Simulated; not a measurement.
Structure: a 16-atom cell of La₄Cu₄SeS₃O₄ (P4mm) from a materials database, at its r2SCAN minimum. Space group P4mm (No. 99), tetragonal; a = 5.661 Å, c = 8.598 Å in the conventional setting, 17.22 Å³ an atom. La has 4 O at 2.37 Å; La has 4 O at 2.36 Å; Cu has 3 S at 2.40 Å and 1 Se at 2.54 Å; Se has 4 Cu at 2.54 Å; S has 4 Cu at 2.40 Å; O has 4 La at 2.36–2.37 Å.

```yaml
crystal:
  lattice:
    - [5.66135, 0.00000, 0.00000]
    - [0.00000, 5.66135, 0.00000]
    - [0.00000, 0.00000, 8.59788]
  atoms:
    - { symbol: La, position: [0.50000, 0.50000, 0.84912] }
    - { symbol: La, position: [0.00000, 0.00000, 0.85140] }
    - { symbol: La, position: [0.00000, 0.50000, 0.14299] }
    - { symbol: La, position: [0.50000, 0.00000, 0.14299] }
    - { symbol: Cu, position: [0.23707, 0.76293, 0.50554] }
    - { symbol: Cu, position: [0.76293, 0.23707, 0.50554] }
    - { symbol: Cu, position: [0.23707, 0.23707, 0.50554] }
    - { symbol: Cu, position: [0.76293, 0.76293, 0.50554] }
    - { symbol: Se, position: [0.50000, 0.50000, 0.34063] }
    - { symbol: S, position: [0.00000, 0.00000, 0.33528] }
    - { symbol: S, position: [0.00000, 0.50000, 0.65826] }
    - { symbol: S, position: [0.50000, 0.00000, 0.65826] }
    - { symbol: O, position: [0.25009, 0.74991, 0.99648] }
    - { symbol: O, position: [0.74991, 0.25009, 0.99648] }
    - { symbol: O, position: [0.25009, 0.25009, 0.99648] }
    - { symbol: O, position: [0.74991, 0.74991, 0.99648] }
```

The questions ask for values computed with a plane-wave code on this geometry. The values are computed, non-magnetic, and not measurements.

(1) Is there a gap with r2SCAN, and of what kind?

(2) What does PBE give for the gap (4×4×4 mesh)?

(3) How does the gap change from r2SCAN to PBE+SOC (4×4×4)?

(4) Estimate the gap with HSE06 on 4×4×2.

(5) How strongly does the crystal screen a field with clamped ions (r2SCAN)?

Results:

(1) With r2SCAN the gap is 1.91 eV and direct, at Γ.

(2) PBE gives a direct gap of 1.60 eV at Γ. The gap differs by -0.31 eV from r2SCAN's.

(3) The PBE+SOC gap is direct at Γ: 1.59 eV. Spin-orbit coupling itself accounts for -0.01 eV. The gap differs by -0.32 eV from r2SCAN's.

(4) With HSE06 the gap is 2.85 eV and direct, at Γ. The gap differs by +0.94 eV from r2SCAN's.

(5) The clamped-ion dielectric constant comes out as 7.12 along x and y, 6.07 along z. Born charges, averaged over directions: La +4.61 to +4.67, Cu +0.78, Se -2.20, S -2.26 to -2.23, O -3.19 e. The program notes that the ground state's band table doesn't vouch for all the bands that the response reads.

Only the levels marked +SOC include spin-orbit coupling.

The meshes of the hybrids are coarse, so their gaps aren't converged to the digits shown.

Time and hardware: 7 timed runs behind this (inputs of 16 atoms) needed 17 s to 2.9 min of wall time each (median 31 s), on one NVIDIA H100 GPU, with 2 threads of AMD EPYC 7R13 (Zen 3). Of these: PBE band structure, 17 s; r2SCAN single point, 19 s; PBE relaxation, 31 s; r2SCAN relaxation, 35 s; HSE06 single point, 2.7 min. The times give a sense of scale, and aren't a controlled comparison. The hosts were shared, and the program was a development build.
